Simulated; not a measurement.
# TlF (P4/nmm), tetragonal deformation path

Computed with DFT LDA, scalar-relativistic, plane waves, PAW. Settings: plane waves to 420 eV, k-mesh 8×8×4 (Γ-centred), Gaussian smearing 0.05 eV. Spin–orbit coupling is left out, which matters for the heavy elements here. No spin polarisation. Energies are free energies at this smearing, counted from the undisturbed cell; pressure is positive in compression.

The starting cell (as given, not relaxed at this level; it stands at -3.9 GPa, and it needn't be the usual structure):

```xyz
4
Lattice="3.7828 0.0000 0.0000 0.0000 3.7828 0.0000 0.0000 0.0000 6.1231" Properties=species:S:1:pos:R:3 pbc="T T T"
Tl    1.8914    0.0000    1.5547
Tl    0.0000    1.8914    4.5685
F     1.8914    0.0000    5.2500
F     0.0000    1.8914    0.8732
```

At fixed volume and fractional coordinates, lengths along (0.000, 0.000, 1.000) are scaled against those across it; ρ is that ratio over its starting value.

| ρ | ΔE (meV/atom) |
| --- | --- |
| 0.800 | 166.7 |
| 0.850 | 81.6 |
| 0.920 | 21.8 |
| 0.960 | 6.6 |
| 1.000 | 0.0 |
| 1.050 | 0.0 |
| 1.100 | 6.0 |
| 1.200 | 28.2 |
| 1.300 | 58.0 |

(1) Predict the gap on the mesh (eV) at each point.

Results:

(1)
| ρ | gap on the mesh (eV) |
| --- | --- |
| 0.800 | 2.57 |
| 0.850 | 2.80 |
| 0.920 | 2.92 |
| 0.960 | 2.95 |
| 1.000 | 2.98 |
| 1.050 | 2.98 |
| 1.100 | 2.97 |
| 1.200 | 2.94 |
| 1.300 | 2.60 |

Run times: 9 of the runs behind this (LDA single point; inputs of 4 atoms) took 3.9 to 5.9 s of wall time each (median 4.4 s), on one thread of Arm Neoverse V2. Launch command: `dft run input.yaml --threads 1 --pin off --max-ram 2560MiB --backend cpu --events-out ev --progress --plain --runs-dir out`. The hosts were shared, and the program was a development build.
